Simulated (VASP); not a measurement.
Crystal: TiS.

```
Ti S
1.0
     3.26717    0.00000    0.00000
    -1.63359    2.82945    0.00000
     0.00000    0.00000    3.21706
Ti S
1 1
Direct
  0.66667 0.33333 0.00000
  0.00000 0.00000 0.50000
```

The cell comes from a database or a generator and needn't be the stable form of this composition.

* Program: VASP 6.6.1
* Task: relaxation of cell and atoms
* Functional: PBEsol
* Potentials or basis: VASP PAW PBE potentials, release 64 (Ti_sv, S)
* Cutoff: 600 eV
* k mesh: 9 × 9 × 8
* Occupations: fermi-dirac, width 0.05 eV
* Spin: no spin polarisation

At the start: pressure -5.3 GPa; volume 14.87 Å³/atom.

Question: Where does the relaxation end?

Answer: Over 9 steps the energy falls by 9.0 meV/atom and the volume is 14.34 Å³/atom (-3.6 %); space group P-6m2 (No. 187, to 0.05 Å).

Step by step:
```csv
step,energy change (eV),largest force (eV/Å),pressure (GPa),volume (Å³)
1,0.0000,0.0000,-5.34,29.74
2,0.0024,0.0000,6.35,27.66
3,-0.0179,0.0000,-0.09,28.71
4,-0.0179,0.0000,-0.02,28.69
5,-0.0181,0.0000,0.05,28.66
6,-0.0181,0.0000,0.07,28.66
7,-0.0181,0.0000,0.05,28.66
8,-0.0181,0.0000,0.06,28.66
9,-0.0181,0.0000,0.01,28.68
```

Final structure:
```cif
data_structure
_symmetry_space_group_name_H-M 'P 1'
_symmetry_Int_Tables_number 1
_cell_length_a 3.2248
_cell_length_b 3.2248
_cell_length_c 3.1844
_cell_angle_alpha 90.000
_cell_angle_beta 90.000
_cell_angle_gamma 120.000
_cell_volume 28.68
loop_
_atom_site_label
_atom_site_type_symbol
_atom_site_fract_x
_atom_site_fract_y
_atom_site_fract_z
_atom_site_occupancy
Ti1 Ti 0.66667 0.33333 0.00000 1
S1 S 0.00000 0.00000 0.50000 1
```

Caveat: the PAW data sets were made with another functional, which shifts forces and pressure a little.

The PBEsol cell relaxation behind this (2 atoms in its input) took 79 s (wall time) on one MPI rank of Intel Xeon Platinum 8559C (Emerald Rapids). Command: `mpirun -np 1 vasp_std > vasp.out`. The host was shared with other jobs, which can slow a run.
